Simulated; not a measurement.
The following input was run with an electronic-structure code.

```yaml
crystal:
  lattice:
    - [4.4860659753, 0.0, 0.0]
    - [0.0, 4.4860659753, 0.0]
    - [0.0, 0.0, 3.1507883272]
  atoms:
    - { symbol: Co, position: [0.0, 0.0, 0.0], spin: 2.82 }
    - { symbol: Co, position: [0.5, 0.5, 0.5], spin: 2.82 }
    - { symbol: F, position: [0.3037086624, 0.3037086624, 0.0], spin: 0.13 }
    - { symbol: F, position: [0.1962913376, 0.8037086624, 0.5], spin: 0.13 }
    - { symbol: F, position: [0.6962913376, 0.6962913376, 0.0], spin: 0.13 }
    - { symbol: F, position: [0.8037086624, 0.1962913376, 0.5], spin: 0.13 }
basis:
  ecutwfc: 420
kpoints:
  mp_grid: { grid: [8, 8, 12] }
hamiltonian:
  xc: pbe
scf:
  occupations: { method: gaussian, width: 0.02 }
output:
  forces: true
  stress: true
  eigenvalues: true
  populations: true
magnetization:
  spin_polarized: true
relax:
  adjacent_minimum: "off"
  f_tol: 0.01
  max_steps: 30
  cell: { stress_tol: 0.1, fix: [volume] }
```

Launched with
```bash
dft run input.yaml --threads 1 --pin off --max-ram 2560MiB --backend cpu --events-out ev --progress --plain --runs-dir out
```

Theory: DFT PBE, scalar-relativistic, plane waves, PAW.

From the run's log, abridged (final results; tables in files aren't shown):

```
SCF 4 converged in 5 iterations: F = -13484.542163 eV  dr2 = 2.08e-10
WARN: an SCF from ferrimagnetic starting moments (-2.82, 2.82, 0.13, 0.13, 0.13, 0.13 Bohr magnetons, atom by atom) was not made, by what the run has read of turns of its moments that order reads lower: the deck asks for what bars it, or types moments that do (magnetization.spin_polarized, in the input reference, names some of the keys), or the run goes by scf.lower_state_search: light, the default, which as a rule tries one only behind a close that has lost an order of both signs, or on which an open d or half-filled 4f shell of a PAW file has lost a moment that was set nearer to Hund's than to what is left; or, under a Hubbard U, one that names an f shell that the input leaves bare beside  ...
SCF converged after 5 iterations
Magnetization: 6.0000 μB (34.0000 up, 28.0000 down)
Absolute magnetization: 6.0231 μB (∫|ρ↑−ρ↓|, with the PAW one-centre terms)
Spin contamination: 0.0062 ħ² per cell (⟨S²⟩ above its minimum at these occupations)
Per-site moments (μB) at R_I (Å): [(2.50561845, 0.79370503), (2.50561845, 0.79370503), (0.13722432, 0.79370503), (0.13722432, 0.79370503), (0.13722432, 0.79370503), (0.13722432, 0.79370503)]
Free energy (F): -13484.542163 eV
Harris-Foulkes:  -13484.542163 eV  (|F-HF|=6.55e-11)
Internal energy: -13484.542163 eV  (E = F + TS)
E sigma→0 (E₀):  -13484.542163 eV
Fermi energy:    9.253391 eV
--- Per-component energies (eV) ---
  E_band       = -885.541683
  E_kinetic    = 1713.335508
  E_local      = -9578.300984  (includes V_loc(G=0)·N_el)
  E_nonlocal   = 1234.202994
  E_hartree    = 3904.458459
  E_xc         = -628.062042
  E_vxc        = -807.287256  (∫ρ·V_xc dr)
  E_paw        = -3844.377744  (= ΣΔE_a)
  E_vpaw       = -1256.417150  (= ΣTr[D̂ρ^β])
  E_aug_tail   = 0.008593  (compensation charges beyond the density's cutoff)
  E_ewald      = -6285.806947
  E_smearing   =  0.000000  (= −TS)
--- Forces (eV/Å), atoms counted from 1 ---
  atom   1  Co     0.00000000     0.00000000     0.00000000
  atom   2  Co     0.00000000     0.00000000     0.00000000
  atom   3  F      0.00179794     0.00179794     0.00000000
  atom   4  F     -0.00179794     0.00179794     0.00000000
  atom   5  F     -0.00179794    -0.00179794     0.00000000
  atom   6  F      0.00179794    -0.00179794     0.00000000
--- Stress (GPa, compression-positive) ---
       17.079634       0.000000       0.000000
        0.000000      17.079634       0.000000
        0.000000       0.000000      17.161756
  P = ⅓ Tr σ = 17.1070 GPa (171.070 kbar)
--- Band table (eV; the first three rows and the last of 210) ---
  k-point 0 ↑: bands = ["-87.6388", "-87.6385", "-51.3010", "-51.3010", "-51.0645", "-51.0645", "-50.4396", "-50.4376", "-16.2042", "-15.3059", "-15.2383", "-15.2383", "0.0074", "0.9506", "1.5743", "2.0417", "2.0417", "2.4693", "2.6883", "2.6883", "3.8838", "4.3891", "4.3891", "4.6821", "5.8253", "6.5438", "6.8118", "6.8903", "6.8903", "6.8942", "7.2035", "8.3836", "8.3836", "9.0151", "11.5655", "16.9787", "16.9787", "18.6151", "20.5616", "22.2143", "22.5179"]
  k-point 1 ↑: bands = ["-87.6388", "-87.6386", "-51.3009", "-51.3009", "-51.0644", "-51.0644", "-50.4405", "-50.4385", "-16.1791", "-15.3096", "-15.2387", "-15.2387", "0.0566", "0.9687", "1.6246", "2.0049", "2.0049", "2.3766", "2.7636", "2.7636", "3.7104", "4.3178", "4.3178", "4.6373", "5.8301", "6.5619", "6.8685", "6.8739", "6.9244", "6.9244", "7.2550", "8.3156", "8.3156", "8.9549", "11.7721", "17.1693", "17.1693", "18.6401", "20.5872", "22.2206", "22.3357"]
  k-point 2 ↑: bands = ["-87.6387", "-87.6385", "-51.3008", "-51.3008", "-51.0641", "-51.0641", "-50.4428", "-50.4410", "-16.1072", "-15.3229", "-15.2397", "-15.2397", "0.1973", "1.0164", "1.7728", "1.9502", "1.9502", "2.1420", "2.9220", "2.9220", "3.2803", "4.1260", "4.1260", "4.4971", "5.8541", "6.6066", "6.8141", "6.9932", "7.0130", "7.0130", "7.3857", "8.1452", "8.1452", "8.7752", "12.3522", "17.6931", "17.6931", "18.6688", "20.6672", "21.8747", "22.1589"]
  k-point 104 ↓: bands = ["-84.3693", "-84.3693", "-47.8532", "-47.8532", "-47.8344", "-47.8344", "-47.5512", "-47.5512", "-15.2616", "-15.2616", "-15.0316", "-15.0316", "0.8821", "0.8821", "1.6197", "1.6197", "2.8162", "2.8162", "3.3359", "3.3359", "4.2602", "4.2602", "4.4909", "4.4909", "8.8557", "8.8557", "9.0057", "9.0057", "9.4775", "9.4775", "10.8407", "10.8407", "11.1533", "11.1533", "18.3502", "18.3502", "18.7021", "18.7021", "19.8325", "19.8325", "20.4909"]
--- Relaxed structure (3 steps of the walk, 3 accepted, 1 SCFs on fresh bases) ---
  F+E_penalty+E_count = -13484.54216268 eV   max|allowed force component| = 1.798e-3 eV/Å   (the final SCF, on the basis selected at the relaxed cell)
  cell:  # Å, volume = 63.4089 Å³
    - [4.47303188, 0.0, 0.0]
    - [0.0, 4.47303188, 0.0]
    - [0.0, 0.0, 3.16917742]
  atoms:
    - { symbol: Co, position: [0.0, 0.0, 0.0] }
    - { symbol: Co, position: [0.5, 0.5, 0.5] }
    - { symbol: F, position: [0.30417127, 0.30417127, 0.0] }
    - { symbol: F, position: [0.19582872, 0.80417127, 0.5] }
    - { symbol: F, position: [0.69582872, 0.69582872, 0.0] }
    - { symbol: F, position: [0.80417127, 0.19582872, 0.5] }
--- Löwdin populations: 6 sites ---
  site symbol q [e]    m [muB]
     0     Co     15.7128     2.6568
     1     Co     15.7128     2.6568
     2      F      7.5956     0.1693
     3      F      7.5956     0.1693
     4      F      7.5956     0.1693
     5      F      7.5956     0.1693
  spilling = 0.003098 (of n_electrons = 62.000000)
```

The relaxation met its thresholds.

It took 53 s on 1 thread of AMD EPYC 9R45 96-Core Processor (Zen 5), on a shared host, peak memory 0.68 GiB.

The state reached may not be the lowest one. The program reads another magnetic order as possibly lower. Moments started parallel, and an antiferromagnetic order may lie lower.